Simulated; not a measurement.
## CrBr2 (C2/m): the volume from the results

The reference geometry is a structure from the Materials Project; nothing is relaxed.

Settings: PBEsol, 10×10×5 k mesh, Fermi–Dirac smearing of 0.03 eV. PAW means the program on its default frozen-core files. Site moments are integrated in spheres about the atoms.

The run was typed so:

```yaml
crystal:
  lattice:
    - [3.744669, -1.831055, 0.0]
    - [3.744669, 1.831055, 0.0]
    - [-0.726847, 0.0, 6.465946]
  atoms:
    - { symbol: Cr, position: [0.0, 0.0, 0.0], spin: 3.0 }
    - { symbol: Br, position: [0.645774, 0.645774, 0.233228] }
    - { symbol: Br, position: [0.354226, 0.354226, 0.766772] }
magnetization:
  spin_polarized: true
kpoints:
  mp_grid: { grid: [10, 10, 5] }
scf:
  occupations: { method: fermi_dirac, width: 0.03 }
hamiltonian:
  xc: pbesol
  pseudopotentials: { kind: paw }
output:
  forces: true
  stress: true
  eigenvalues: true
  populations: true
```

Command: `dft run input.yaml --threads 2 --pin off --max-ram 6144MiB --backend cpu --events-out ev --progress --plain --runs-dir out`

The cell is scaled evenly, and every run starts from the same moments. Some of the runs:

```csv
V/V₀,cell moment (μB),largest site moment (μB),F − F(V₀) (meV/atom),pressure (GPa)
0.72,3.96,3.11,315,20.7
0.85,4.00,3.33,26,5.4
0.95,4.00,3.45,-14,-0.5
```

Task: Another run of the series gave cell moment (μB) = 4.00, largest site moment (μB) = 3.60, F − F(V₀) (meV/atom) = 68, pressure (GPa) = -4.7. At which V/V₀ was it made?
A. 1.18
B. 0.8
C. 1.05
D. 0.9
E. 1.1

Result: E. V/V₀ = 1.1.

Task: Another run of the series gave cell moment (μB) = 4.00, largest site moment (μB) = 3.26, F − F(V₀) (meV/atom) = 95, pressure (GPa) = 9.9. At which V/V₀ was it made?
A. 1.18
B. 1.1
C. 0.8
D. 1.05
E. 0.9

Result: C. V/V₀ = 0.8.

The whole series:

```tsv
V/V₀	cell moment (μB)	largest site moment (μB)	F − F(V₀) (meV/atom)	pressure (GPa)
0.72	3.96	3.11	315	20.7
0.8	4.00	3.26	95	9.9
0.85	4.00	3.33	26	5.4
0.9	4.00	3.39	-7	2.0
0.95	4.00	3.45	-14	-0.5
1	4.00	3.50	0	-2.4
1.05	4.00	3.55	28	-3.7
1.1	4.00	3.60	68	-4.7
1.18	4.00	3.66	146	-5.8
```

The PAW files were made with PBE; the program remakes their cores once for the run's functional and then keeps them frozen. Under strong compression frozen cores are worth checking against an all-electron run. These are results for the start and cell typed. The real compound can order otherwise, in a larger cell, or not at all, since semilocal functionals at zero temperature often overstate magnetism.

Time and hardware: 9 timed runs behind this (inputs of 3 atoms) took 11 to 16 s of wall time each (median 13 s), on 2 threads of AMD EPYC 7B13 (Zen 3). The hosts were shared, and the program was a development build.
